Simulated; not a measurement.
**LiH2N: a single-point run**

The task is a single point on LiH2N that gives the gradients at the nuclei.

Program: an electronic-structure code. Level of theory: DFT, PBE, plane-wave PAW, default files, scalar-relativistic. These are calculated values, not measurements.

1 further run of the same task is left out (it didn't finish).

## 1. The starting structure

It takes space group I-4 (No. 82, tetragonal). The conventional cell has a = 5.037 Å, b = 5.037 Å, c = 10.280 Å, α = 90.00°, β = 90.00°, γ = 90.00°. Li (site symmetry -4) has 4 N at 2.06 Å and 4 H at 2.32 Å as nearest neighbours. Li (site symmetry -4) has 4 N at 2.21 Å and 8 H at 2.37 to 2.47 Å and 2 Li at 2.53 Å as nearest neighbours. Li (site symmetry 2) is surrounded by 4 N at 2.06 to 2.21 Å and 2 H at 2.30 Å. Around H (site symmetry 1) lie 1 N at 1.00 Å. Around H (site symmetry 1) lie 1 N at 0.99 Å. N (site symmetry 1) is surrounded by 2 H at 0.99 to 1.00 Å.

Coordinates:

```xyz
16
Lattice="-2.5185 2.5185 5.1400 2.5185 -2.5185 5.1400 2.5185 2.5185 -5.1400" Properties=species:S:1:pos:R:3 pbc="T T T"
Li    0.0000    0.0000    0.0000
Li    0.0000    2.5185    2.5700
Li    0.0000    2.5185    0.0432
Li    0.0000    2.5185    5.0968
H     1.9594    1.8234    1.2336
H     1.8234    3.0776   -1.2336
H     0.5591    0.6951    6.3736
H     0.6951   -0.5591    3.9064
H     1.1837    0.5692    1.9121
H     3.0877    1.3348    3.2279
H     3.8533   -0.5692    1.9121
H     1.9493   -1.3348    3.2279
N     1.1505    1.2351    1.1801
N    -1.2834    1.3680    3.9599
N     1.3680    1.2834    6.3201
N     3.8019    1.1505   -1.1801
```

## 2. The calculation

Contents of input.yaml:

```yaml
crystal:
  lattice:
    - [-2.5185, 2.5185, 5.14]
    - [2.5185, -2.5185, 5.14]
    - [2.5185, 2.5185, -5.14]
  atoms:
    - { symbol: Li, position: [0.0, 0.0, 0.0] }
    - { symbol: Li, position: [0.75, 0.25, 0.5] }
    - { symbol: Li, position: [0.5042, 0.0042, 0.5] }
    - { symbol: Li, position: [0.9958, 0.4958, 0.5] }
    - { symbol: H, position: [0.482, 0.509, 0.751] }
    - { symbol: H, position: [0.491, 0.242, 0.973] }
    - { symbol: H, position: [0.758, 0.731, 0.249] }
    - { symbol: H, position: [0.269, 0.518, 0.027] }
    - { symbol: H, position: [0.299, 0.421, 0.348] }
    - { symbol: H, position: [0.579, 0.927, 0.878] }
    - { symbol: H, position: [0.073, 0.951, 0.652] }
    - { symbol: H, position: [0.049, 0.701, 0.122] }
    - { symbol: "N", position: [0.36, 0.3432, 0.4736] }
    - { symbol: "N", position: [0.6568, 0.1304, 0.0168] }
    - { symbol: "N", position: [0.8696, 0.8864, 0.5264] }
    - { symbol: "N", position: [0.1136, 0.64, 0.9832] }
kpoints:
  mp_grid: { grid: [8, 8, 8] }
scf:
  occupations: { method: fixed }
  max_iter: 60
hamiltonian:
  xc: pbe
  pseudopotentials: { kind: paw }
output:
  forces: true
  stress: true
  populations: true
  efg:
    quadrupole_moments_barn: { Li: -0.0401, H: 0.00285783, "N": 0.02044 }
    contact_densities: true
```

Run with:

```sh
> dft run input.yaml --threads 1 --pin off --max-ram 2560MiB --backend cpu --events-out ev --progress --plain --runs-dir out
```

What happens when this is run?

The run converged and reported no error. It gives a largest force of 2.1 eV/Å, which is large; a structure far from rest gives such values too, whatever the setting.

Fixed occupations are right only where a gap separates filled from empty bands at every k-point. This system has one (3.32 eV on the mesh), so they are sound here.

The occupations need no remedy; a run with other occupations serves as a check.

Run times: of two timed runs behind this (inputs of 16 atoms), the shorter needed 18 s of wall time and the longer 19 s, on one thread of Intel Xeon 6975P-C (Granite Rapids). The hosts were shared with other jobs. The program was a development build.
